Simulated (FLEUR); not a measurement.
Here is a FLEUR MaX-R8.1 (later development tree) calculation.

Contents of inp.xml:

```xml
<?xml version="1.0" encoding="UTF-8" standalone="no"?>
<fleurInput fleurInputVersion="0.39">
   <comment>
      MnAu                                                                                                
   </comment>
   <calculationSetup>
      <cutoffs Kmax="4.1" Gmax="12.7" GmaxXC="12.7" numbands="0"/>
      <scfLoop itmax="60" minDistance="0.00001" maxIterBroyd="15" imix="Anderson" alpha="0.05" precondParam="0.0" spinf="2.0" sdNocoIR="T"/>
      <coreElectrons ctail="T" frcor="F" kcrel="0" coretail_lmax="0"/>
      <xcFunctional name="PBEs" relativisticCorrections="F"/>
      <magnetism jspins="2"/>
      <soc l_soc="F" theta="0.0" phi="0.0" spav="F"/>
      <expertModes spex="0" secvar="F"/>
      <geometryOptimization l_f="F" forcealpha="1.0" forcemix="BFGS" epsdisp="0.00001" epsforce="0.00001"/>
      <ldaU l_linMix="F" mixParam="0.05" spinf="1.0"/>
   </calculationSetup>
   <cell>
      <bzIntegration valenceElectrons="34.0" mode="hist" fermiSmearingEnergy="0.00183747">
         <kPointListSelection listName="default-1"/>
         <!-- k-points included here -->
         <xi:include xmlns:xi="http://www.w3.org/2001/XInclude" href="kpts.xml"> </xi:include>
      </bzIntegration>
      <!-- symmetry operations included here -->
      <xi:include xmlns:xi="http://www.w3.org/2001/XInclude" href="sym.xml"> </xi:include>
      <bulkLattice scale="1.0">
         <bravaisMatrix>
            <row-1>    6.0258169366651346     0.0000000000000000     0.0000000000000000</row-1>
            <row-2>    0.0000000000000000     6.0258169366651346     0.0000000000000000</row-2>
            <row-3>    0.0000000000000000     0.0000000000000000     6.2547345799469296</row-3>
         </bravaisMatrix>
      </bulkLattice>
   </cell>
   <atomSpecies>
      <species name="Gold (Au)" element="Au" atomicNumber="79">
         <mtSphere radius="2.42" gridPoints="811" logIncrement="0.016"/>
         <atomicCutoffs lmax="10" lnonsphr="10"/>
         <electronConfig flipSpins="F">
            <coreConfig>(1s1/2) (2s1/2) (2p1/2) (2p3/2) (3s1/2) (3p1/2) (3p3/2) (4s1/2) (3d3/2) (3d5/2) (4p1/2) (4p3/2) (4d3/2) (4d5/2) (4f5/2) (4f7/2)</coreConfig>
            <valenceConfig>(5s1/2) (5p1/2) (5p3/2) (6s1/2) (5d3/2) (5d5/2)</valenceConfig>
            <stateOccupation state="(6s1/2)" spinUp="0.500000" spinDown="0.500000"/>
         </electronConfig>
         <energyParameters s="6" p="6" d="5" f="5"/>
         <lo type="SCLO" l="0" n="5" eDeriv="0"/>
         <lo type="SCLO" l="1" n="5" eDeriv="0"/>
         <lo type="SCLO" l="1" n="5" eDeriv="1"/>
         <lo type="SCLO" l="2" n="5" eDeriv="2"/>
         <lo type="SCLO" l="3" n="5" eDeriv="2"/>
      </species>
      <species name="Manganese 4.001" element="Mn" atomicNumber="25">
         <mtSphere radius="2.42" gridPoints="811" logIncrement="0.015"/>
         <atomicCutoffs lmax="10" lnonsphr="10"/>
         <electronConfig flipSpins="F">
            <coreConfig>(1s1/2) (2s1/2) (2p1/2) (2p3/2)</coreConfig>
            <valenceConfig>(3s1/2) (3p1/2) (3p3/2) (4s1/2) (3d3/2) (3d5/2)</valenceConfig>
            <stateOccupation state="(3d3/2)" spinUp="1.5005" spinDown="0.4995"/>
            <stateOccupation state="(3d5/2)" spinUp="3.0" spinDown="0.0"/>
         </electronConfig>
         <energyParameters s="4" p="4" d="3" f="4"/>
         <lo type="SCLO" l="0" n="3" eDeriv="0"/>
         <lo type="SCLO" l="1" n="3" eDeriv="0"/>
         <lo type="SCLO" l="1" n="3" eDeriv="1"/>
         <lo type="SCLO" l="2" n="3" eDeriv="2"/>
         <lo type="SCLO" l="3" n="4" eDeriv="2"/>
      </species>
   </atomSpecies>
   <atomGroups>
      <atomGroup species="Gold (Au)">
         <relPos label="                   1">.0000000000 .0000000000 .0000000000</relPos>
         <force calculate="T" relaxXYZ="TTT"/>
      </atomGroup>
      <atomGroup species="Manganese 4.001">
         <relPos label="                   2">1.000/2.000 1.000/2.000 1.000/2.000</relPos>
         <force calculate="T" relaxXYZ="TTT"/>
      </atomGroup>
   </atomGroups>
   <output dos="F" band="F" slice="F">
      <checks vchk="F" cdinf="F"/>
      <bandDOS minEnergy="-.5*Htr" maxEnergy="0.5*Htr" sigma="0.015" storeEVData="T"/>
      <vacuumDOS vacdos="F" integ="F" star="F" nstars="0" locx1="0.0" locy1="0.0" locx2="0.0" locy2="0.0" nstm="0" tworkf="0.0"/>
      <unfoldingBand unfoldBand="F" supercellX="1" supercellY="1" supercellZ="1"/>
      <plotting iplot="0" polar="F">
         <plot TwoD="T" vec1="  1.0  0.0  0.0" vec2="  0.0  1.0  0.0" vec3="  0.0  0.0  1.0" zero="  0.0  0.0  0.0" file="plot"/>
      </plotting>
      <chargeDensitySlicing numkpt="0" minEigenval="0.0" maxEigenval="0.0" nnne="0" pallst="F"/>
      <specialOutput eonly="F"/>
      <moessbauerParams electricFieldGradient="T" isomerShift="T" coreHyperfine="T" valenceHyperfine="T"/>
      <magneticCircularDichroism mcd="F" energyLo="-10.0" energyUp="0.0"/>
   </output>
  <!-- We include the file relax.xml here to enable relaxations (see documentation) -->
  <xi:include xmlns:xi="http://www.w3.org/2001/XInclude" href="relax.xml"> <xi:fallback/> </xi:include>
</fleurInput>
```

Contents of crystal.txt:

```
MnAu
&input cartesian=F /
3.1887250000  0.0000000000  0.0000000000
0.0000000000  3.1887250000  0.0000000000
0.0000000000  0.0000000000  3.3098630000
1.8897261246
1.0 1.0 1.0

2
79 0.0000000000  0.0000000000  0.0000000000
25 0.5000000000  0.5000000000  0.5000000000 : 4.001

&kpt div1=8 div2=8 div3=8 gamma=T /
```

Potentials or basis: all-electron, FLAPW.

Run with:

```bash
$ inpgen -f crystal.txt -profile fastHighL
$ # inp.xml edited to the form shown
$ fleur_MPI
```

Q: Predict the band gap on the k mesh.

A: None (metal or under the smearing width).

Q: Estimate the net moment.

A: 4.12 μB per cell.

Q: What does it give for the site moments?

A: Au +0.08; Mn +3.95 μB.

Core levels (eV from the Fermi level):
```csv
atom,levels
1 Au,"1s1/2 -80627.0, 2s1/2 -14213.1, 2p1/2 -13628.7, 2p3/2 -11793.7, 3s1/2 -3352.7, 3p1/2 -3090.2, 3p3/2 -2685.3, 4s1/2 -725.8, 3d3/2 -2249.9, 3d5/2 -2162.9, 4p1/2 -614.0, 4p3/2 -516.8, 4d3/2 -333.9, 4d5/2 -315.8, 4f5/2 -81.2, 4f7/2 -77.4"
2 Mn,"1s1/2 -6414.8, 2s1/2 -737.0, 2p1/2 -630.5, 2p3/2 -620.1"
```

The run has no spin-orbit coupling, so splittings on Au are missing.

Cost: the PBEsol single point behind this (2 atoms in its input) took 2.5 min of wall time on one thread of Arm Neoverse V2. Launch command: `inpgen -f crystal.txt -profile fastHighL; fleur_MPI`. The host was shared with other jobs, which can slow a run.
